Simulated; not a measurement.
## Calculated with an electronic-structure code: Ba₂CoMoO₆, settings compared

Input:

```yaml
crystal:
  lattice:
    - [0.0, 4.080719, 4.080719]
    - [4.080719, 0.0, 4.080719]
    - [4.080719, 4.080719, 0.0]
  atoms:
    - { symbol: O, position: [0.7386, 0.2614, 0.2614] }
    - { symbol: O, position: [0.2614, 0.7386, 0.2614] }
    - { symbol: O, position: [0.2614, 0.7386, 0.7386] }
    - { symbol: O, position: [0.7386, 0.2614, 0.7386] }
    - { symbol: O, position: [0.2614, 0.2614, 0.7386] }
    - { symbol: O, position: [0.7386, 0.7386, 0.2614] }
    - { symbol: Ba, position: [0.25, 0.25, 0.25] }
    - { symbol: Ba, position: [0.75, 0.75, 0.75] }
    - { symbol: Mo, position: [0.5, 0.5, 0.5] }
    - { symbol: Co, position: [0.0, 0.0, 0.0] }
  symmetry: { tolerance: 0.0003 }
kpoints:
  mp_grid: { grid: [4, 4, 4], shift: [0, 0, 0] }
magnetization:
  spin_polarized: false
scf:
  occupations: { method: fermi_dirac, width: 0.0574 }
hamiltonian:
  pseudopotentials: { kind: paw }
  xc: pbesol
basis:
  ecutwfc: 420
output:
  forces: true
  stress: true
  eigenvalues: true
```

The command:

```bash
dft run input.yaml --threads 1 --pin off --max-ram 2560MiB --backend cpu --events-out ev --progress --plain --runs-dir out
```

Origin of the cell: a database entry, scaled a little.

Output of this run (shortened):

```
Pseudopotentials: kind: paw
Pseudopotential: O, paw, valence charge 6, recommended cutoff 420 eV (normal), O.paw
Pseudopotential: Ba, paw, valence charge 10, recommended cutoff 420 eV (normal), Ba.paw
Pseudopotential: Mo, paw, valence charge 14, recommended cutoff 420 eV (normal), Mo.paw
Pseudopotential: Co, paw, valence charge 17, recommended cutoff 420 eV (normal), Co.paw
Functional definition: PBEsol
  exchange = pbesol_x
  correlation = pbesol_c
Crystal: 10 atoms, lattice volume = 135.906 Å³
Basis set: ecut = 420 eV, 2685 PW (Γ), exchange–correlation on 80×80×80 points (8 copies of the dense FFT grid, shifted against one another)
Bands: 54, of which v1, the nominal top of the filled ones, is band 44 counted from 1 (43 counted from 0)
Symmetry: 48 space group operations
Space group: Fm-3m (ITA 225), of the structure as read, at distance tolerance 1.5e-3 Å
k-points: 8 of 64
[… 12 lines left out …]
Initial density: superposition of atomic densities (neutral atoms: chi_scale 0, normalization atom), corrected by the library's trained network
Functional: x = pbesol(κ = 0.804, μ = 0.123457), c = pbesol(β = 0.046)
SCF iter   1: F=—  HF=-25087.510366 eV  Δρ=1.69e-2  dr2=3.26e-1  defer=5
SCF iter   2: F=—  HF=-25087.441058 eV  Δρ=5.21e-3  dr2=4.08e-2  defer=14
SCF iter   3: F=—  HF=-25087.433386 eV  Δρ=1.32e-3  dr2=2.12e-3  defer=14
SCF iter   4: F=—  HF=-25087.433255 eV  Δρ=3.91e-4  dr2=2.80e-4  defer=14
SCF iter   5: F=—  HF=-25087.433259 eV  Δρ=1.16e-4  dr2=3.53e-5  defer=14
SCF iter   6: F=—  HF=-25087.433245 eV  Δρ=5.13e-5  dr2=6.40e-6  defer=14
SCF iter   7: F=—  HF=-25087.433244 eV  Δρ=9.49e-6  dr2=1.44e-7  defer=14
SCF iter   8: F=-25087.433244 eV  HF=-25087.433244 eV  Δρ=3.45e-6  dr2=1.69e-8
SCF 1 converged in 8 iterations: F = -25087.433244 eV  dr2 = 1.69e-8
SCF converged after 8 iterations
Free energy (F): -25087.433244 eV
Harris-Foulkes:  -25087.433244 eV  (|F-HF|=1.19e-9)
Internal energy: -25087.374401 eV  (E = F + TS)
E sigma→0 (E₀):  -25087.403823 eV
Entropy (-TS):   -0.058843 eV (-5.884 meV/atom)
Fermi energy:    11.483033 eV
--- Per-component energies (eV) ---
  E_band       = -504.949041
  E_kinetic    = 2261.131958
  E_local      = -7760.872045  (includes V_loc(G=0)·N_el)
  E_nonlocal   = 1008.715170
  E_hartree    = 3080.418115
  E_xc         = -1107.443185
  E_vxc        = -1260.430874  (∫ρ·V_xc dr)
  E_paw        = -15817.433330  (= ΣΔE_a)
  E_vpaw       = -914.339771  (= ΣTr[D̂ρ^β])
  E_aug_tail   = 0.014308  (compensation charges beyond the density's cutoff)
  E_ewald      = -6752.817703
  E_core_change = 0.912312  (= ΣΔE_core)
  E_smearing   = -0.058843  (= −TS)
  Σ components = -25087.433244   (vs F -25087.433244, Δ=0.00e0)
--- Forces (eV/Å), atoms counted from 1 ---
  atom   1  O     -0.488407     0.000000    -0.000000
  atom   2  O      0.000000    -0.488407     0.000000
[… 3 lines left out …]
  atom   6  O     -0.000000     0.000000     0.488407
  atom   7  Ba     0.000000    -0.000000    -0.000000
  atom   8  Ba    -0.000000     0.000000     0.000000
  atom   9  Mo     0.000000     0.000000     0.000000
  atom  10  Co    -0.000000    -0.000000     0.000000
  max |Σ_I F_I| component: 1.67e-16 eV/Å
--- Stress (GPa, compression-positive) ---
      -10.839185       0.000000      -0.000000
       -0.000000     -10.839185      -0.000000
        0.000000      -0.000000     -10.839185
  P = ⅓ Tr σ = -10.8392 GPa (-108.392 kbar)
```

The same input was run again with these changes:

1. `scf.occupations.method` fermi_dirac → gaussian; `scf.occupations.width` 0.0574 → 0.1; `kpoints.mp_grid.shift` [0, 0, 0] → [0.5, 0.5, 0.5]; `scf.convergence.dr2_threshold` default → 1.0e-06
2. `scf.eigensolver.kind` default → davidson
3. `scf.initial_density.chi_scale` default → 0.0; `kpoints.mp_grid.shift` [0, 0, 0] → [0.5, 0.5, 0.5]; `hamiltonian.hubbard` default → { sites: [{ species: Co, l: d, u_eff: 1.0 }], double_counting: fll }
4. `crystal.lattice` scaled; `scf.max_iter` default → 50

```
 run        end  SCF iterations  P (GPa)  max force component (eV/Å)  gap on mesh (eV)  moment (μB)  ΔE(σ→0) (meV/atom)
base  converged               8   -10.84                       0.488                 –            –                   0
   1  converged               7   -10.94                       0.504                 –            –               -1.74
   2  converged               9   -10.84                       0.488                 –            –                0.00
   3  converged              13   -10.80                       0.399                 –            –                   –
   4  converged              38    -3.12                       0.640                 –            –                   –
```

Energies are compared only where functional, datasets, charge and starting cell are the same.

Not properties of the system: run 4 (a lattice typed in bohr).

Caveats of the base run: no spin polarisation, so a magnetic state may lie lower; the k mesh is coarse if the cell is a metal.

Run 1: the SCF threshold is loose for forces; the k mesh keeps only part of the crystal's symmetry.
Run 3: the k mesh keeps only part of the crystal's symmetry.

The base run ran for 2.5 s on 1 thread of Intel(R) Xeon(R) 6975P-C (Granite Rapids), on a shared host, peak memory 0.5 GiB, from the program's own first density.
